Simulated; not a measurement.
## Which functional gives which lattice for SbPd?

Starting cell:

```cif
data_structure
_symmetry_space_group_name_H-M 'P 1'
_symmetry_Int_Tables_number 1
_cell_length_a 4.0595
_cell_length_b 4.0595
_cell_length_c 5.6108
_cell_angle_alpha 90.000
_cell_angle_beta 90.000
_cell_angle_gamma 120.000
_cell_volume 80.08
loop_
_atom_site_label
_atom_site_type_symbol
_atom_site_fract_x
_atom_site_fract_y
_atom_site_fract_z
_atom_site_occupancy
Sb1 Sb 0.33333 0.66667 0.25000 1
Sb2 Sb 0.66667 0.33333 0.75000 1
Pd1 Pd 0.00000 0.00000 0.00000 1
Pd2 Pd 0.00000 0.00000 0.50000 1
```

Plane waves and PAW, scalar-relativistic (no spin–orbit coupling), 6×6×4 k-mesh. No spin polarisation. In the setting of the table the starting cell (space group P6_3/mmc) has 4.060 × 4.060 × 5.611 Å, angles 90.0 / 90.0 / 120.0°. Each functional was followed to zero pressure with shape and atoms relaxed, then fitted over four more volumes within ±4 % of it.

Problem. What cell, stiffness and gap does each give?

Solution. 
| functional | V0 (Å³/atom) | cell | B0 (GPa) | B′ from the pressures | gap on the mesh | cutoff (eV) |
| --- | --- | --- | --- | --- | --- | --- |
| r2SCAN + rVV10 | 20.34 | 4.081 × 4.081 × 5.640 Å, angles 90.0 / 90.0 / 120.0° | 125 | 5.5 | zero (metallic on this mesh) | 500 |
| revPBE + D3(BJ) | 19.83 | 4.047 × 4.047 × 5.593 Å, angles 90.0 / 90.0 / 120.0° | 126 | – | zero (metallic on this mesh) | 420 |
| PBE + D3(BJ)-ATM | 20.38 | 4.084 × 4.084 × 5.644 Å, angles 90.0 / 90.0 / 120.0° | 113 | – | zero (metallic on this mesh) | 420 |
| BLYP + D3(BJ) | 20.45 | 4.059 × 4.059 × 5.734 Å, angles 90.0 / 90.0 / 120.0° | 117 | 4.6 | zero (metallic on this mesh) | 420 |
| r2SCAN | 20.59 | 4.098 × 4.098 × 5.664 Å, angles 90.0 / 90.0 / 120.0° | 117 | – | zero (metallic on this mesh) | 500 |

The volumes span 3.9 %, from revPBE + D3(BJ) to r2SCAN. The stiffness doesn't follow the volume steadily: stiffest revPBE + D3(BJ) (126 GPa at 19.83 Å³/atom), softest PBE + D3(BJ)-ATM (113 GPa at 20.38 Å³/atom), yet BLYP + D3(BJ) is stiffer than PBE + D3(BJ)-ATM in a larger cell (117 against 113 GPa). B′ is left blank where a third-order fit to these five points leaves it in doubt. Adding rVV10 to r2SCAN pulls the cell in by 1.3 %.

Points behind the fit for BLYP + D3(BJ):

| V (Å³/atom) | E − Emin (meV/atom) | P (GPa) |
| --- | --- | --- |
| 19.631 | 13.04 | 5.19 |
| 20.040 | 3.14 | 2.47 |
| 20.449 | 0.00 | 0.00 |
| 20.858 | 2.87 | -2.20 |
| 21.267 | 11.02 | -4.15 |

Cost: 30 of the runs behind this (inputs of 4 atoms) needed 2.6 to 9.9 s of wall time each (median 3.9 s), on 4 threads of Arm Neoverse V1. Launch command: `dft run input.yaml --threads 4 --pin off --max-ram 8192MiB --backend cpu --events-out ev --progress --plain --runs-dir out`. The hosts were shared, and the program was a development build.
